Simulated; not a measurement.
**Replacing Cd in EuCd2Sb2**

All numbers are results of PBE, scalar-relativistic (spin polarisation where moments were expected) in a plane-wave PAW code at 420 eV, Gaussian smearing of 0.05 eV, not measurements.

EuCd2Sb2 was relaxed to zero pressure in the database cell structure, built from a prototype.

It takes space group P-3m1 (No. 164, trigonal). The conventional cell has a = 4.785 Å, b = 4.785 Å, c = 7.650 Å, α = 90.00°, β = 90.00°, γ = 120.00°. Cd (site symmetry 3m) is surrounded by 4 Sb at 2.92 to 3.01 Å. Around Eu (site symmetry -3m) lie 6 Sb at 3.33 Å. Around Sb (site symmetry 3m) lie 4 Cd at 2.92 to 3.01 Å and 3 Eu at 3.33 Å. Neighbours are those within 15 % of a site's shortest distance, so a longer bond may be listed from one end only.

Results for EuCd2Sb2: a (Å) 4.785, c (Å) 7.650, V (Å³/atom) 30.34, shortest unlike bond (Å) 2.92, gap (eV) metal, largest moment (μB) 6.86, moments parallel, B0 (GPa) 39, E_f (eV/atom) -0.51.

**Question.** All Cd is replaced by Zn and the cell relaxed again in the same space group. What comes out?

**Answer.** EuZn2Sb2: a (Å) 4.558, c (Å) 7.448, V (Å³/atom) 26.80, shortest unlike bond (Å) 2.73, gap (eV) metal, largest moment (μB) 6.83, moments parallel, B0 (GPa) 44, E_f (eV/atom) -0.49.

The volume changes by −11.7 %, or −4.0 % in mean length, and the shortest unlike bond by -0.19 Å. The bulk modulus goes from 38.6 to 43.6 GPa, as V^−1.0: with like bonding the larger cell is the softer.

Whether EuCd2Sb2 and EuZn2Sb2 form in this structure isn't claimed. The magnetic order is the one that the runs kept or chose among a few; it needn't be the lowest. Without a U the 4f levels of Eu lie too near the Fermi level, which narrows or closes gaps and makes cells with divalent Eu too short. The heavy elements are treated without spin–orbit coupling. E_f is the formation energy from the elements run alike, at 0 K, without zero-point energy; it is good to about 0.01 eV/atom as a calculation, less where an element has an open f shell.

All runs used the PAW datasets of the set soft_2.

Timing: 16 of the runs behind this (inputs of 5 atoms) took 41 to 64 s of wall time each (median 45 s), on 4 threads of Arm Neoverse V2. Launch command: `dft run input.yaml --threads 4 --pin off --max-ram 7168MiB --backend cpu --events-out ev --progress --plain --runs-dir out`. The hosts were shared, and the program was a development build.
